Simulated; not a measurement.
A series in volume scale on GaN

Results calculated with an electronic-structure code, not measured. Free energy against uniform scaling of the volume at fixed shape and fractions; periodic cell, basis, potentials, k mesh and filling as listed.

The cell before it is scaled or strained (space group Fm-3m, No. 225):
```
cell vectors (Å)
   0.0000     2.1161     2.1161
   2.1161     0.0000     2.1161
   2.1161     2.1161     0.0000
atoms (fractions of the cell vectors)
Ga  0.00000  0.00000  0.00000
N   0.50000  0.50000  0.50000
```

Settings of every row: functional LDA; dispersion none; potentials PAW; wave cutoff 450 eV; density cutoff 1800 eV; k mesh 8x8x8; k shift 0x0x0; occupations fixed; smearing width 0 eV; spin none.

Limits: coarse k mesh, up to 40 meV an atom off; the cell comes from a prototype or a list of computed structures and needn't be the stable phase.

| row | volume scale | V (Å³/atom) | pressure (GPa) | energy above lowest point (meV/atom) |
| --- | --- | --- | --- | --- |
| 1 | 0.9452 | 8.956 | 5.14 | 2.2 |
| 2 | 0.9726 | 9.216 | ? | ? |
| 3 | 1 | 9.476 | -8.42 | 8.7 |
| 4 | 1.0274 | 9.735 | -13.74 | 26.7 |
| 5 | 1.0548 | 9.995 | -18.27 | 52.8 |

Question: what pressure should row 2 give?

Worked fit of pressure. Take u = (V_r/V)^(2/3) − 1 with V_r = 9.6055 Å³ an atom, which is twice the finite (Eulerian) strain; such expansions in the strain, on which the Birch-Murnaghan equation of state is built, carry the rest volume and the bulk modulus. The shown rows have u = 0.04778, 0.00909, -0.00889, -0.02615. Least squares give pressure = −11.187 + 295.89 × u + 959 × u² GPa; a straight line predicts inner rows, each left out in turn, worse (root mean square 0.8 against 0.0043 GPa). All shown rows lie on it to the printed digit. The pressure vanishes at u = 0.0341, or V = 9.135 Å³ an atom, and there the bulk modulus at fixed shape and fractions is B = −V dP/dV = (2/3)(1 + u) dP/du = 249 GPa. The withheld row has u = 0.02798, so the fit gives −11.187 + 295.89 × (0.02798) + 959 × (0.02798)² = -2.16 GPa.

The calculation gave -2.17 GPa. The fit lies 0.01 GPa (0.043 % of the column's range) above it, one unit of the last digit.

The other values of row 2: energy above lowest point 0 meV/atom.

Run times: 5 timed runs behind this (inputs of 2 atoms) needed 1.6 to 2.7 s of wall time each (median 2.3 s), on one thread of Arm Neoverse V2. The hosts were shared, and the program was a development build.
